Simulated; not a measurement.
Two states of NbFeO4

```yaml
crystal:
  lattice:
    - [4.93024, 0.00000, 0.00000]
    - [0.00000, 5.53763, 0.00000]
    - [-0.00480, 0.00000, 4.57963]
  atoms:
    - { symbol: Fe, position: [0.25000, 0.66870, 0.50000] }
    - { symbol: Fe, position: [0.75000, 0.33130, 0.50000] }
    - { symbol: Nb, position: [0.25000, 0.18240, 0.00000] }
    - { symbol: Nb, position: [0.75000, 0.81760, 0.00000] }
    - { symbol: O, position: [0.91900, 0.11600, 0.76700] }
    - { symbol: O, position: [0.58100, 0.11600, 0.23300] }
    - { symbol: O, position: [0.08100, 0.88400, 0.23300] }
    - { symbol: O, position: [0.41900, 0.88400, 0.76700] }
    - { symbol: O, position: [0.41800, 0.38400, 0.73800] }
    - { symbol: O, position: [0.08200, 0.38400, 0.26200] }
    - { symbol: O, position: [0.58200, 0.61600, 0.26200] }
    - { symbol: O, position: [0.91800, 0.61600, 0.73800] }
```

Single point with PBE, with U_eff = 5.23 eV on Fe d, U_eff = 3.7 eV on Nb d (all-electron-ortho-atomic projectors). Cutoff 420 eV, PAW datasets, 4×3×4 Γ-centred k mesh, cold filling (width 0.2669 eV).

State A: Fe1 up, Fe2 down (collinear spin). State B: Fe1 up, Fe2 up (collinear spin).

Task: Compare the two self-consistent states.

Result: State A is lower by 3.3 meV an atom at zero smearing.

```csv
state,free energy (meV/atom),largest moment in a small sphere (μB),net moment (μB/cell),gap on mesh (eV),pressure (GPa),largest force (eV/Å)
A,0.0,3.87,0.00,2.77,19.8,1.18
B,3.3,3.88,10.00,2.28,19.9,1.13
```

Origin: a database entry at a rescaled volume. Caveats: atoms or cell far from equilibrium; wide smearing; gaps of Fe, Co and Ni magnets come out low on these datasets; an odd or shifted mesh can miss the band edges, so this level's true gap may be smaller.

Timing: of two timed runs behind this (inputs of 12 atoms), the shorter took 63 s of wall time and the longer 2 min, on 2 threads (processor not recorded). The program was a development build.
